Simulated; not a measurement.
Set up this calculation, as the native input.

```
Task                                : band structure
Functional                          : r2SCAN
Potentials or basis                 : built-in PAW
Cutoff                              : 500 eV (not typed: the program's choice for these potentials)
k mesh                              : 10 × 10 × 10
Occupations                         : fermi-dirac, width 0.05 eV
Spin                                : no spin polarisation
Hubbard terms                       : Y d U = 3 eV
Path                                : [["G", "X", "Y", "S", "G", "Z", "S1", "N", "P", "Y1", "Z"], ["X", "P"]]
Points for each segment of the path : 14
Hubbard projectors                  : ortho-atomic (the default)
Double counting                     : fll (the default)
```

The system is YC2.

```
CELL_PARAMETERS angstrom
-1.83855 1.83855 3.09410
1.83855 -1.83855 3.09410
1.83855 1.83855 -3.09410
ATOMIC_POSITIONS crystal
Y 0.00000 0.00000 0.00000
C 0.60490 0.60490 0.00000
C 0.39510 0.39510 0.00000
```

The input as run:

input.yaml

```yaml
crystal:
  lattice:
    - [-1.83855, 1.83855, 3.0941]
    - [1.83855, -1.83855, 3.0941]
    - [1.83855, 1.83855, -3.0941]
  atoms:
    - { symbol: "Y", position: [0.0, 0.0, 0.0] }
    - { symbol: C, position: [0.6049, 0.6049, 0.0] }
    - { symbol: C, position: [0.3951, 0.3951, 0.0] }
hamiltonian:
  xc: r2scan
  pseudopotentials: { kind: paw }
  hubbard: { sites: [{ species: "Y", l: d, u_eff: 3.0 }] }
kpoints:
  mp_grid: { grid: [10, 10, 10] }
  band_path:
    path:
      - [[0.0, 0.0, 0.0], [0.0, 0.0, 0.5], [-0.1765436914, 0.1765436914, 0.5], [-0.3382718457, 0.3382718457, 0.3382718457], [0.0, 0.0, 0.0], [0.5, 0.5, -0.5], [0.3382718457, 0.6617281543, -0.3382718457], [0.0, 0.5, 0.0], [0.25, 0.25, 0.25], [0.5, 0.5, -0.1765436914], [0.5, 0.5, -0.5]]
      - [[0.0, 0.0, 0.5], [0.25, 0.25, 0.25]]
    npoints: 14
scf:
  occupations: { method: fermi_dirac, width: 0.05 }
  n_extra_bands: 7
output:
  forces: true
  stress: true
  eigenvalues: true
  fatbands: false
  write_density: true
  write_potential: true
  elf: true
  volumetric_format: npy
```

Potentials or basis: built-in PAW.

The run is started by

```bash
$ dft run input.yaml --threads 2 --pin off --max-ram 5632MiB --backend cpu --events-out ev --progress --plain --runs-dir out
```

It gave:

| Property | Result |
| --- | --- |
| Pressure | 2.7 GPa |
| Largest force | 0.161 eV/Å |
| Band gap on the k mesh | none (metal or under the smearing width) |

Caveat: U without spin polarisation on a metal has little footing; the PAW data sets come from PBE, with cores solved anew for the run's functional, which leaves a small shift of forces and pressure; the U is typed as a test and isn't derived for this compound.

Run time: 7.9 s on 2 threads of Arm Neoverse V2, on a shared host, peak memory 0.54 GiB.
